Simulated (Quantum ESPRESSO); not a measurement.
# B2Ru (Pmmn) in Quantum ESPRESSO: notebook, part 2 of 3

Quantum ESPRESSO 7.5. The steps go on from the part before.

### Step 3. Single point, LDA, 8.43 Å³/atom

pw.in reads:

```
&CONTROL
  calculation = 'scf'
  prefix = 'pwscf'
  outdir = './tmp'
  pseudo_dir = './pseudo'
  tstress = .true.
  disk_io = 'nowf'
/
&SYSTEM
  ibrav = 0
  nat = 6
  ntyp = 2
  ecutwfc = 45
  ecutrho = 360
  nbnd = 31
  occupations = 'smearing'
  smearing = 'fd'
  degauss = 0.00367493
/
&ELECTRONS
  conv_thr = 1.2d-09
  electron_maxstep = 120
  mixing_beta = 0.5
/
ATOMIC_SPECIES
Ru   101.0700 ru_lda_v1.2.uspp.F.UPF
B     10.8100 b_lda_v1.4.uspp.F.UPF
CELL_PARAMETERS angstrom
   2.8065142015    0.0000000000    0.0000000000
   0.0000000000    4.5501774750    0.0000000000
   0.0000000000    0.0000000000    3.9624258098
ATOMIC_POSITIONS crystal
Ru     0.5000000000    0.5000000000    0.1508000000
Ru     0.0000000000    0.0000000000    0.8492000000
B      0.5000000000    0.6910000000    0.6390000000
B      0.5000000000    0.3090000000    0.6390000000
B      0.0000000000    0.1910000000    0.3610000000
B      0.0000000000    0.8090000000    0.3610000000
K_POINTS automatic
9 6 7 0 0 0
```

Potentials or basis: GBRV 1.5 LDA.

Launch:

```bash
> OMP_NUM_THREADS=1 mpirun -n 2 pw.x -nk 2 -in pw.in > pw.out
```

pw.out:

```text
This program is part of the open-source Quantum ESPRESSO suite
     for quantum simulation of materials; please cite
         "P. Giannozzi et al., J. Phys.:Condens. Matter 21 395502 (2009);
         "P. Giannozzi et al., J. Phys.:Condens. Matter 29 465901 (2017);
         "P. Giannozzi et al., J. Chem. Phys. 152 154105 (2020);
     in publications or presentations arising from this work. More details at

     Message from routine setup:
     using ibrav=0 with symmetry is DISCOURAGED, use correct ibrav instead

     K-points division:     npool     =       2
     Subspace diagonalization in iterative solution of the eigenvalue problem:
     a serial algorithm will be used

     G-vector sticks info
     --------------------
     sticks:   dense  smooth     PW     G-vecs:    dense   smooth      PW
     Sum        1307     659    205                39335    13969    2373

     Using Slab Decomposition

     bravais-lattice index     =            0
     lattice parameter (alat)  =       5.3035  a.u.
     unit-cell volume          =     341.4706 (a.u.)^3
     number of atoms/cell      =            6
     number of atomic types    =            2
     number of electrons       =        44.00
     number of Kohn-Sham states=           31
     kinetic-energy cutoff     =      45.0000  Ry
     charge density cutoff     =     360.0000  Ry
     scf convergence threshold =      1.2E-09
     mixing beta               =       0.5000
     number of iterations used =            8  plain     mixing
     Exchange-correlation=  SLA  PZ   NOGX NOGC
                           (   1   1   0   0   0   0   0)

     celldm(1)=   5.303543  celldm(2)=   0.000000  celldm(3)=   0.000000
     celldm(4)=   0.000000  celldm(5)=   0.000000  celldm(6)=   0.000000

     crystal axes: (cart. coord. in units of alat)
               a(1) = (   1.000000   0.000000   0.000000 )
               a(2) = (   0.000000   1.621291   0.000000 )
               a(3) = (   0.000000   0.000000   1.411867 )

     reciprocal axes: (cart. coord. in units 2 pi/alat)
               b(1) = (  1.000000  0.000000  0.000000 )
               b(2) = (  0.000000  0.616792  0.000000 )
               b(3) = (  0.000000  0.000000  0.708282 )

     PseudoPot. # 1 for Ru read from file:
     ru_lda_v1.2.uspp.F.UPF
     Pseudo is Ultrasoft + core correction, Zval = 16.0
     Generated by new atomic code, or converted to UPF format
     Using radial grid of  967 points,  6 beta functions with:
                l(1) =   0
                l(2) =   0
                l(3) =   1
                l(4) =   1
                l(5) =   2
                l(6) =   2
     Q(r) pseudized with  8 coefficients,  rinner =    1.300   1.300   1.300
                                                       1.300   1.300

     PseudoPot. # 2 for B  read from file:
     b_lda_v1.4.uspp.F.UPF
     Pseudo is Ultrasoft + core correction, Zval =  3.0
     Generated by new atomic code, or converted to UPF format
     Using radial grid of  781 points,  4 beta functions with:
                l(1) =   0
                l(2) =   0
                l(3) =   1
                l(4) =   1
     Q(r) pseudized with  8 coefficients,  rinner =    1.100   1.100   1.100

     atomic species   valence    mass     pseudopotential
     Ru               16.00   101.07000     Ru( 1.00)
     B                 3.00    10.81000     B ( 1.00)

      8 Sym. Ops., with inversion, found ( 4 have fractional translation)

   Cartesian axes

     site n.     atom                  positions (alat units)
         1        Ru     tau(   1) = (   0.5000000   0.8106457   0.2129096  )
         2        Ru     tau(   2) = (   0.0000000   0.0000000   1.1989578  )
         3        B      tau(   3) = (   0.5000000   1.1203124   0.9021832  )
         4        B      tau(   4) = (   0.5000000   0.5009791   0.9021832  )
         5        B      tau(   5) = (   0.0000000   0.3096667   0.5096841  )
         6        B      tau(   6) = (   0.0000000   1.3116248   0.5096841  )

     number of k points=    80  Fermi-Dirac smearing, width (Ry)=  0.0037
                       cart. coord. in units 2pi/alat
        k(    1) = (   0.0000000   0.0000000   0.0000000), wk =   0.0052910
        k(    2) = (   0.0000000   0.0000000   0.1011831), wk =   0.0105820
        k(    3) = (   0.0000000   0.0000000   0.2023662), wk =   0.0105820
        k(    4) = (   0.0000000   0.0000000   0.3035494), wk =   0.0105820
        k(    5) = (   0.0000000   0.1027987   0.0000000), wk =   0.0105820
        k(    6) = (   0.0000000   0.1027987   0.1011831), wk =   0.0211640
[... 72 lines left out ...]
        k(   79) = (   0.4444444  -0.3083961   0.2023662), wk =   0.0211640
        k(   80) = (   0.4444444  -0.3083961   0.3035494), wk =   0.0211640

     Dense  grid:    39335 G-vectors     FFT dimensions: (  36,  54,  45)

     Smooth grid:    13969 G-vectors     FFT dimensions: (  24,  40,  32)

     Initial potential from superposition of free atoms

     starting charge      41.9990, renormalised to      44.0000

     negative rho (up, down):  1.358E-01 0.000E+00
     Starting wfcs are   42 randomized atomic wfcs

     Self-consistent Calculation

     iteration #  1     ecut=    45.00 Ry     beta= 0.50
     Davidson diagonalization with overlap
     ethr =  1.00E-02,  avg # of iterations =  2.5

     negative rho (up, down):  1.392E-01 0.000E+00

     total energy              =    -411.65551148 Ry
     estimated scf accuracy    <       6.28813377 Ry

     iteration #  2     ecut=    45.00 Ry     beta= 0.50
     Davidson diagonalization with overlap
     ethr =  1.00E-02,  avg # of iterations =  2.4

     negative rho (up, down):  1.372E-01 0.000E+00

     total energy              =    -413.04130361 Ry
     estimated scf accuracy    <       9.79530550 Ry

     iteration #  3     ecut=    45.00 Ry     beta= 0.50
     Davidson diagonalization with overlap
     ethr =  1.00E-02,  avg # of iterations =  2.0

     negative rho (up, down):  1.374E-01 0.000E+00

     total energy              =    -414.53756606 Ry
     estimated scf accuracy    <       0.02907821 Ry

     iteration #  4     ecut=    45.00 Ry     beta= 0.50
     Davidson diagonalization with overlap
     ethr =  6.61E-05,  avg # of iterations =  4.9
[... 46 lines left out ...]
     negative rho (up, down):  1.378E-01 0.000E+00

     total energy              =    -414.54327187 Ry
     estimated scf accuracy    <       0.00000001 Ry

     iteration # 10     ecut=    45.00 Ry     beta= 0.50
     Davidson diagonalization with overlap
     ethr =  3.02E-11,  avg # of iterations =  4.0

     negative rho (up, down):  1.378E-01 0.000E+00

     total energy              =    -414.54327187 Ry
     estimated scf accuracy    <          6.5E-09 Ry

     iteration # 11     ecut=    45.00 Ry     beta= 0.50
     Davidson diagonalization with overlap
     ethr =  1.47E-11,  avg # of iterations =  1.2

     negative rho (up, down):  1.378E-01 0.000E+00

     End of self-consistent calculation

          k = 0.0000 0.0000 0.0000 (  1743 PWs)   bands (ev):

   -54.6498 -54.6081 -25.0239 -24.9746 -24.8276 -24.5298 -24.4687 -24.3864
     4.5162   8.4564   9.8222  11.7884  12.1277  13.3874  14.1881  14.6363
    14.7123  15.5466  15.6825  16.5115  17.0271  17.7196  18.8386  20.8697
    23.0074  23.4374  23.6616  24.2207  25.0306  26.5484  26.9460

          k = 0.0000 0.0000 0.1012 (  1744 PWs)   bands (ev):

   -54.6497 -54.6081 -25.0237 -24.9786 -24.8261 -24.5316 -24.4679 -24.3869
     4.6997   8.6497   9.6481  11.4953  12.1840  13.8081  14.2228  14.2496
    14.8234  15.2108  15.4755  16.6399  17.0730  17.5386  19.3217  20.4487
    23.1696  23.2176  23.4057  23.8612  25.0824  26.6149  26.7192

          k = 0.0000 0.0000 0.2024 (  1746 PWs)   bands (ev):

   -54.6493 -54.6083 -25.0223 -24.9885 -24.8226 -24.5356 -24.4661 -24.3882
     5.1932   9.0297   9.3356  10.8845  12.2486  13.8052  14.1844  14.6960
    14.8699  14.9439  15.1397  16.6664  17.0062  17.0687  19.2838  20.4978
    21.5437  23.3449  23.7459  24.6442  24.9575  26.1166  26.9936

          k = 0.0000 0.0000 0.3035 (  1752 PWs)   bands (ev):

   -54.6491 -54.6085 -25.0192 -24.9984 -24.8198 -24.5389 -24.4646 -24.3893
     5.7405   8.8781   9.1330  11.0503  12.2045  13.1244  14.2191  14.3895
    14.5458  15.5715  16.0815  16.5172  16.8082  16.9122  18.2633  20.0197
    21.7351  23.3044  23.6956  24.3754  25.7291  26.6186  27.1853

          k = 0.0000 0.1028 0.0000 (  1735 PWs)   bands (ev):
[... 510 lines left out ...]
          k = 0.4444-0.3084 0.1012 (  1740 PWs)   bands (ev):

   -54.5946 -54.5946 -24.9622 -24.9622 -24.8540 -24.8540 -24.5853 -24.5853
     8.2093   8.2093   9.9673   9.9673  12.8332  12.8332  13.9425  13.9425
    14.5631  14.5631  14.9604  14.9604  18.3351  18.3351  19.9866  19.9866
    22.3136  22.3136  24.4089  24.4089  25.4635  25.4635  27.3046

          k = 0.4444-0.3084 0.2024 (  1738 PWs)   bands (ev):

   -54.5945 -54.5945 -24.9659 -24.9659 -24.8511 -24.8511 -24.5879 -24.5879
     8.6420   8.6420   9.7755   9.7755  12.7665  12.7665  13.9522  13.9522
    14.5038  14.5038  15.4235  15.4235  17.3703  17.3703  19.7282  19.7282
    21.4168  21.4168  24.8180  24.8180  25.5026  25.5026  28.8139

          k = 0.4444-0.3084 0.3035 (  1738 PWs)   bands (ev):

   -54.5945 -54.5945 -24.9689 -24.9689 -24.8487 -24.8487 -24.5901 -24.5901
     8.8924   8.8924  10.0312  10.0312  11.9736  11.9736  14.2738  14.2738
    14.8479  14.8479  16.0013  16.0013  16.2327  16.2327  19.6830  19.6830
    20.5412  20.5412  25.0996  25.0996  25.8417  25.8417  28.9974

     the Fermi energy is    18.9094 ev

!    total energy              =    -414.54327188 Ry
     estimated scf accuracy    <          1.9E-11 Ry
     smearing contrib. (-TS)   =      -0.00081517 Ry
     internal energy E=F+TS    =    -414.54245671 Ry

     The total energy is F=E-TS. E is the sum of the following terms:
     one-electron contribution =    -103.53452964 Ry
     hartree contribution      =      79.97681268 Ry
     xc contribution           =     -63.87640780 Ry
     ewald contribution        =    -327.10833196 Ry

     convergence has been achieved in  11 iterations

     Computing stress (Cartesian axis) and pressure

     negative rho (up, down):  1.378E-01 0.000E+00
          total   stress  (Ry/bohr**3)                   (kbar)     P=      104.86
   0.00040019   0.00000000   0.00000000           58.87        0.00        0.00
   0.00000000   0.00083705   0.00000000            0.00      123.13        0.00
   0.00000000   0.00000000   0.00090121            0.00        0.00      132.57

=------------------------------------------------------------------------------=
   JOB DONE.
=------------------------------------------------------------------------------=
```

Run time: 60 s. Hardware: 2 MPI ranks of Intel Xeon Platinum 8259CL at 2.50GHz (Skylake/Cascade Lake), shared host; peak memory 0.32 GiB.

What came out:

```
Free energy            : -5640.1485 eV
Pressure               : 10.5 GPa
Band gap on the k mesh : none (metal or under the smearing width)
```

### Step 4. Single point, LDA, 8.61 Å³/atom

Edit pw.in of step 3 so:

```diff
@@ -28,5 +28,5 @@
 CELL_PARAMETERS angstrom
-   2.8065142015    0.0000000000    0.0000000000
-   0.0000000000    4.5501774750    0.0000000000
-   0.0000000000    0.0000000000    3.9624258098
+   2.8262790372    0.0000000000    0.0000000000
+   0.0000000000    4.5822220341    0.0000000000
+   0.0000000000    0.0000000000    3.9903311363
 ATOMIC_POSITIONS crystal
```

Launch:

```bash
> OMP_NUM_THREADS=1 mpirun -n 2 pw.x -nk 2 -in pw.in > pw.out
```

It took 56 s on 2 MPI ranks of Intel Xeon Platinum 8259CL at 2.50GHz (Skylake/Cascade Lake), shared host; peak memory 0.34 GiB.

It converged, with:

```yaml
Free_energy: -5640.1938 eV
Pressure: 2.9 GPa
Band_gap_on_the_k_mesh: none (metal or under the smearing width)
```

### Step 5. Single point, LDA, 8.79 Å³/atom

Edit pw.in of step 4 so:

```diff
@@ -28,5 +28,5 @@
 CELL_PARAMETERS angstrom
-   2.8262790372    0.0000000000    0.0000000000
-   0.0000000000    4.5822220341    0.0000000000
-   0.0000000000    0.0000000000    3.9903311363
+   2.8457712327    0.0000000000    0.0000000000
+   0.0000000000    4.6138245640    0.0000000000
+   0.0000000000    0.0000000000    4.0178515310
 ATOMIC_POSITIONS crystal
```

Launch:

```bash
> OMP_NUM_THREADS=1 mpirun -n 2 pw.x -nk 2 -in pw.in > pw.out
```

Run time: 70 s. Hardware: 2 MPI ranks of Intel Xeon Platinum 8259CL at 2.50GHz (Skylake/Cascade Lake), shared host; peak memory 0.34 GiB.

Results (log left out):

```yaml
Free_energy: -5640.1906 eV
Pressure: -3.9 GPa
Band_gap_on_the_k_mesh: none (metal or under the smearing width)
```

### Step 6. Single point, LDA, 8.97 Å³/atom

Edit pw.in of step 5 so:

```diff
@@ -28,5 +28,5 @@
 CELL_PARAMETERS angstrom
-   2.8457712327    0.0000000000    0.0000000000
-   0.0000000000    4.6138245640    0.0000000000
-   0.0000000000    0.0000000000    4.0178515310
+   2.8650000000    0.0000000000    0.0000000000
+   0.0000000000    4.6450000000    0.0000000000
+   0.0000000000    0.0000000000    4.0450000000
 ATOMIC_POSITIONS crystal
```

Potentials or basis: GBRV 1.5 LDA.

Launch:

```bash
> OMP_NUM_THREADS=1 mpirun -n 2 pw.x -nk 2 -in pw.in > pw.out
```

Run time: 75 s. Hardware: 2 MPI ranks of Intel Xeon Platinum 8259CL at 2.50GHz (Skylake/Cascade Lake), shared host; peak memory 0.34 GiB.

It converged, with:

```yaml
Free_energy: -5640.1438 eV
Pressure: -10.1 GPa
Band_gap_on_the_k_mesh: none (metal or under the smearing width)
```

### Step 7. Single point, LDA, 9.15 Å³/atom

Edit pw.in of step 6 so:

```diff
@@ -28,5 +28,5 @@
 CELL_PARAMETERS angstrom
-   2.8650000000    0.0000000000    0.0000000000
-   0.0000000000    4.6450000000    0.0000000000
-   0.0000000000    0.0000000000    4.0450000000
+   2.8839740629    0.0000000000    0.0000000000
+   0.0000000000    4.6757624859    0.0000000000
+   0.0000000000    0.0000000000    4.0717888602
 ATOMIC_POSITIONS crystal
```

Launch:

```bash
> OMP_NUM_THREADS=1 mpirun -n 2 pw.x -nk 2 -in pw.in > pw.out
```

Run time: 57 s. Hardware: 2 MPI ranks of Intel Xeon Platinum 8259CL at 2.50GHz (Skylake/Cascade Lake), shared host; peak memory 0.36 GiB.

The run converged. Its results:

```
Free energy            : -5640.0578 eV
Pressure               : -15.6 GPa
Band gap on the k mesh : none (metal or under the smearing width)
```

### Step 8. Single point, LDA, 9.33 Å³/atom

Edit pw.in of step 7 so:

```diff
@@ -28,5 +28,5 @@
 CELL_PARAMETERS angstrom
-   2.8839740629    0.0000000000    0.0000000000
-   0.0000000000    4.6757624859    0.0000000000
-   0.0000000000    0.0000000000    4.0717888602
+   2.9027016919    0.0000000000    0.0000000000
+   0.0000000000    4.7061254307    0.0000000000
+   0.0000000000    0.0000000000    4.0982297885
 ATOMIC_POSITIONS crystal
```

Launch:

```bash
> OMP_NUM_THREADS=1 mpirun -n 2 pw.x -nk 2 -in pw.in > pw.out
```

It took 61 s on 2 MPI ranks of Intel Xeon Platinum 8259CL at 2.50GHz (Skylake/Cascade Lake), shared host; peak memory 0.36 GiB.

It converged, with:

| Item | Value |
| --- | --- |
| Free energy | -5639.9366 eV |
| Pressure | -20.6 GPa |
| Band gap on the k mesh | none (metal or under the smearing width) |

### Step 9. Single point, LDA, 9.51 Å³/atom

Edit pw.in of step 8 so:

```diff
@@ -28,5 +28,5 @@
 CELL_PARAMETERS angstrom
-   2.9027016919    0.0000000000    0.0000000000
-   0.0000000000    4.7061254307    0.0000000000
-   0.0000000000    0.0000000000    4.0982297885
+   2.9211907362    0.0000000000    0.0000000000
+   0.0000000000    4.7361015602    0.0000000000
+   0.0000000000    0.0000000000    4.1243338667
 ATOMIC_POSITIONS crystal
```

Potentials or basis: GBRV 1.5 LDA.

Launch:

```bash
> OMP_NUM_THREADS=1 mpirun -n 2 pw.x -nk 2 -in pw.in > pw.out
```

Run time: 52 s. Hardware: 2 MPI ranks of Intel Xeon Platinum 8259CL at 2.50GHz (Skylake/Cascade Lake), shared host; peak memory 0.36 GiB.

The run converged. Its results:

| Item | Value |
| --- | --- |
| Free energy | -5639.7837 eV |
| Pressure | -25.0 GPa |
| Band gap on the k mesh | none (metal or under the smearing width) |

### Step 10. Equation of state, LDA

No new run: the results of the series are fitted here.

What came out:

```
Equilibrium volume                        : 8.69 Å³/atom
Bulk modulus at fixed shape and positions : 334 GPa
Pressure derivative of the bulk modulus   : 4.2
```

Energy against volume, from the lowest point:
| volume (Å³/atom) | energy (meV/atom) |
| --- | --- |
| 8.433 | 7.54 |
| 8.613 | 0.00 |
| 8.792 | 0.53 |
| 8.972 | 8.32 |
| 9.151 | 22.66 |
| 9.331 | 42.87 |
| 9.510 | 68.35 |

Caveat: the cell was scaled at fixed shape and fractional positions, which overstates the stiffness of a crystal with free parameters, most of all of layers and chains.

(Part 2 of 3 ends here.)
